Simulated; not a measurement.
# GeSe, space group Fm-3m: a convergence test of the plane-wave cutoff

Program: an electronic-structure code through its Python package.

Interactive session:
```pycon
>>> import dft as az
>>> from tabulate import tabulate
>>> XC = "PBEsol"
>>> structure = (
...     az.Lattice.from_parameters(3.971753, 3.971753, 3.971753, alpha=60.0, beta=60.0, gamma=60.0)
...     .atom("Ge", [0.0, 0.0, 0.0])
...     .atom("Se", [0.5, 0.5, 0.5])
... )
>>> job = (
...     structure.calculation()
...     .functional(XC)
...     .kpoints(6)
...     .occupations(az.OccupationsMethod.FIXED)  # whole-number filling, right only where there is a gap
... )
>>> rows = []
>>> for value in [300, 350, 400, 450, 500, 550]:
...     summary = job.basis(value).run().report
...     rows.append((value, summary["free_energy_ev"] / len(summary["lattice"]["sites"]), summary["n_iterations"], summary["n_pw"]))
...
DeckWarning: basis.ecutwfc = 300 eV is below the records' recommended 420 eV, and the density's cutoff is lower with it unless basis.ecutrho_ratio is high enough to keep the records' density cutoff: compare with a run at a higher cutoff
DeckWarning: basis.ecutwfc = 350 eV is below the records' recommended 420 eV, and the density's cutoff is lower with it unless basis.ecutrho_ratio is high enough to keep the records' density cutoff: compare with a run at a higher cutoff
DeckWarning: basis.ecutwfc = 400 eV is below the records' recommended 420 eV, and the density's cutoff is lower with it unless basis.ecutrho_ratio is high enough to keep the records' density cutoff: compare with a run at a higher cutoff
>>> print(tabulate(rows, headers=["cutoff (eV)", "F/atom (eV)", "iterations", "plane waves"], floatfmt=".4f", tablefmt="plain"))
  cutoff (eV)    F/atom (eV)    iterations    plane waves
          300     -4839.0186             6            531
          350     -4839.0887             6            645
          400     -4839.0926             6            821
          450     -4839.0931             6            941
          500     -4839.0936             6           1139
          550     -4839.0937             6           1291
>>> # differences from the last row
>>> for row in rows[:-1]:
...     shift = 1000 * (row[1] - rows[-1][1])
...     print(f"{row[0]}: {shift:+.2f} meV/atom" + ("  (within 2 meV)" if abs(shift) < 2 else ""))
...
300: +75.12 meV/atom
350: +5.05 meV/atom
400: +1.11 meV/atom  (within 2 meV)
450: +0.62 meV/atom  (within 2 meV)
500: +0.17 meV/atom  (within 2 meV)
```

From 400 eV on it stays within 2 meV an atom of the value at 550 eV; the first row (300 eV) is off by 75.1 meV and the last but one by 0.17 meV. The energy falls steadily, as expected when plane waves are added.

Reading the output:
- This cell is a computed structure, which may not be the phase found in nature.
- Warnings are shown shortened and without file and line.
- Shifts are counted from the last row, which is itself no proven limit.
- It ran for 4.3 s on 1 thread of Arm Neoverse V2 (shared host), peak memory 0.37 GiB.
